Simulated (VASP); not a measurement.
# HgSe: single point with LDA

The system is HgSe.

```
Hg Se
1.0
     0.00000    2.84960    2.84960
     2.84960    0.00000    2.84960
     2.84960    2.84960    0.00000
Hg Se
1 1
Direct
  0.00000 0.00000 0.00000
  0.50000 0.50000 0.50000
```

Measurements of this composition are mostly on another form, of space group No. 216.

The cell isn't the ideal one: functional LDA, strained and moved within the space group.

| Quantity | Value |
| --- | --- |
| Program | VASP 6.6.1 |
| Task | single point |
| Functional | LDA |
| Potentials or basis | VASP PAW LDA potentials, release 64 (Hg, Se) |
| Cutoff | 520 eV |
| k mesh | 12 × 12 × 12 |
| Occupations | gaussian, width 0.1 eV |
| Spin | no spin polarisation |
| Dipole correction | no |
| Further INCAR settings | ALGO = Normal; EDIFF = 1e-06; NBANDS = 16 |

The pressure is -2.7 GPa and the band gap on the k mesh is none (metal or under the smearing width).

Levels at points of the mesh, in eV from the Fermi level:
| k point | band 6 | band 7 | band 8 | band 9 | band 10 | band 11 | band 12 | band 13 |
| --- | --- | --- | --- | --- | --- | --- | --- | --- |
| (0.00, 0.00, 0.00) | -6.51 | -1.38 | -1.08 | -1.08 | -1.08 | 9.20 | 9.20 | 9.20 |
| (0.50, 0.00, 0.00) | -6.22 | -5.27 | 0.23 | 0.23 | 2.64 | 4.63 | 5.01 | 5.01 |
| (0.50, 0.50, 0.00) | -5.61 | -4.60 | -2.53 | -2.53 | -2.29 | 6.04 | 9.40 | 10.18 |

It took 19 s on 1 thread of Intel(R) Xeon(R) 6975P-C (Granite Rapids), with other jobs on the host, peak memory 0.18 GiB.

The run has no spin-orbit coupling, so splittings on Hg are missing.
